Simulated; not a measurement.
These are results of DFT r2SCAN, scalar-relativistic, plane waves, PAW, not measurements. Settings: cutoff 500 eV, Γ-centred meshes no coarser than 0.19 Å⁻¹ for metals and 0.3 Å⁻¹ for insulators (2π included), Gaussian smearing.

Temperature and zero-point effects are left out. The comparison covers the computed candidates alone. The k mesh leaves about 4 meV/atom of noise in metals. Spin–orbit coupling is left out. No run is spin-polarised.

24 distinct structures were compared, and only named types are asked about.

Problem. Which is lower for Bi, the bcc or the grey arsenic (A7) structure, and by how much?

Solution. The grey arsenic (A7) structure, by 233 meV/atom. It takes 36.6 Å³/atom against 31.2.

Problem. Which is lower for Bi, the black phosphorus or the simple hexagonal structure, and by how much?

Solution. The black phosphorus structure, by 78 meV/atom. It takes 37.0 Å³/atom against 33.2.

Problem. Which is lower for Bi, the grey arsenic (A7) or the simple cubic structure, and by how much?

Solution. The grey arsenic (A7) structure, by 69 meV/atom. It takes 36.6 Å³/atom against 34.4.

Cost: 31 of the runs behind this (r2SCAN cell relaxation) took 6.1 s to 28 min of wall time each (median 2 min), on 1 to 4 threads of various Arm Neoverse and Intel Xeon processors (where recorded). Some hosts were shared, and the program was a development build.
